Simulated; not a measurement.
System: ErB₂Ir₃ (parent space group No. 12, strained and rattled), 12 atoms in the cell.

Theory: PBE, plane waves, PAW datasets (earlier set, tuned by hand) in a development build.

Cutoff 760 eV; k-mesh 2×3×3 Γ-centred; Fermi–Dirac smearing of 0.15 eV; no spin polarisation; no spin–orbit coupling.

```xyz
12
Lattice="0.1723 -0.0296 -6.2397 5.3983 0.1096 -0.0372 2.6041 -4.6258 -0.0430" Properties=species:S:1:pos:R:3 pbc="T T T"
B     3.5790   -0.7438   -3.6480
B     6.2373   -2.1896   -3.6752
Ir    4.9453   -1.4190   -5.3043
Ir    2.1860   -1.5689   -5.2860
Ir    6.2839   -3.8319   -5.3257
Er    3.5527   -3.7218   -3.7249
B     3.4771   -0.7667   -0.4915
B     6.0599   -2.1230   -0.5679
Ir    4.9202   -1.5181   -2.1169
Ir    2.1281   -1.5915   -2.1017
Ir    6.1720   -3.8309   -2.1353
Er    3.5073   -3.8518   -0.5071
```

Forces on the other atoms:

```tsv
atom	Fx (eV/Å)	Fy (eV/Å)	Fz (eV/Å)
B2	-0.111	-0.469	-0.511
Ir3	0.309	-1.380	1.592
Ir4	1.257	0.336	0.810
Er6	-0.014	-0.590	0.463
B7	-0.766	0.421	-1.675
B8	0.943	-1.015	0.311
Ir9	-1.800	0.868	-0.761
Ir10	1.743	0.666	0.192
Ir11	0.147	-0.687	0.026
Er12	-0.415	0.239	-0.921
```

(1) What forces (eV/Å) act on B1 and Ir5, and what is the pressure?

Results:

(1) B1: (-0.494, 0.265, -0.219); Ir5: (-0.800, 1.346, 0.695). The pressure is 11.53 GPa.

The stress includes the program's correction for the finite plane-wave basis.

The k-mesh is coarse, so these values belong to this mesh and can lie far from the converged ones. The open f shell is treated without spin here, so this is a model state and not the ground state.
